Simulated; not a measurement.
# BeCo: under pressure

An exercise on one series of results from a longer session: the logs are not shown, and one member is left open.

Computed with an electronic-structure code (DFT PBEsol, scalar-relativistic, plane waves, PAW, unless a step's input says otherwise).

2 further runs of the same task are left out: 2 set aside as unsound or not needed.

## The starting structure

The structure is cubic, space group Pm-3m (No. 221). The conventional cell has a = 2.566 Å, b = 2.566 Å, c = 2.566 Å, α = 90.00°, β = 90.00°, γ = 90.00°. Be (site symmetry m-3m) has 8 Co at 2.22 Å in its first shell of neighbours. Co (site symmetry m-3m) is surrounded by 8 Be at 2.22 Å.

As a file:

```
CELL_PARAMETERS angstrom
2.56590 0.00000 0.00000
0.00000 2.56590 0.00000
0.00000 0.00000 2.56590
ATOMIC_POSITIONS crystal
Be 0.00000 0.00000 0.00000
Co 0.50000 0.50000 0.50000
```

It is the result of an earlier relaxation at this level (volume 8.45 Å³/atom; gap on the mesh: none (metal), site moments up to 0.4 μB).

The first run:

File input.yaml:

```yaml
crystal:
  lattice:
    - [2.5746851912, 0.0, 0.0]
    - [0.0, 2.5746851912, 0.0]
    - [0.0, 0.0, 2.5746851912]
  atoms:
    - { symbol: Be, position: [0.0, 0.0, 0.0] }
    - { symbol: Co, position: [0.5, 0.5, 0.5], spin: 0.46 }
basis:
  ecutwfc: 420
kpoints:
  mp_grid: { grid: [16, 16, 16] }
hamiltonian:
  xc: pbesol
scf:
  occupations: { method: gaussian, width: 0.1 }
output:
  forces: true
  stress: true
  eigenvalues: true
  populations: true
magnetization:
  spin_polarized: true
relax:
  adjacent_minimum: "off"
  f_tol: 0.008
  max_steps: 50
  cell: { stress_tol: 0.08, p_target: -1.0 }
```

Launch:

```console
dft run input.yaml --threads 1 --pin off --max-ram 2560MiB --backend cpu --events-out ev --progress --plain --runs-dir out
```

Steps of the session up to this table: -1 GPa; Target pressure 1 GPa; Target pressure 4 GPa; Target pressure 12 GPa; Target pressure 25 GPa; 50 GPa; Relaxing at 90 GPa.

One table of the session follows, with a row left open; its other results are not shown here.

Lengths are those of the vectors of the cell that was run:

| P (GPa) | V (Å³/atom) | a (Å) | b (Å) | c (Å) | ΔH (eV/atom) |
| --- | --- | --- | --- | --- | --- |
| -1 | 8.49 | 2.570 | 2.570 | 2.570 | -0.053 |
| 0 | 8.45 | 2.566 | 2.566 | 2.566 | 0.000 |
| 1 | 8.41 | 2.562 | 2.562 | 2.562 | 0.053 |
| 4 | 8.30 | 2.551 | 2.551 | 2.551 | 0.209 |
| 12 | 8.03 | 2.523 | 2.523 | 2.523 | 0.617 |
| 25 | 7.67 | 2.485 | 2.485 | 2.485 | 1.253 |
| 50 | ? | ? | ? | ? | ? |
| 90 | 6.57 | 2.360 | 2.360 | 2.360 | 4.116 |

**Question.** Estimate the row for P (GPa) = 50.

Worked estimate for «V (Å³/atom)». A straight line through the neighbours (25, 7.67) and (90, 6.57) gives 7.67 + (6.57 − 7.67) × (50 − 25) / (90 − 25) = 7.25; a parabola fitted to 3 rows on both sides gives 7.11.

**Answer.** V (Å³/atom): 7.15; a (Å): 2.428; b (Å): 2.428; c (Å): 2.428; ΔH (eV/atom): 2.408. In «V (Å³/atom)» the line misses by +0.10 and the parabola by -0.04.

ΔH is E + PV over the energy at zero pressure; a, b and c are the vectors of the computed cell. 

Caveats from the session: Other structures may take over in this range; these runs cannot find them. Warnings in the runs' records: seeded moment not kept.

Cost: 8 timed runs behind this (inputs of 2 atoms) took 15 to 39 s of wall time each (median 30 s), on one thread of Arm Neoverse V1. For example: PBEsol cell relaxation, 22 s. The hosts were shared, and the program was a development build.
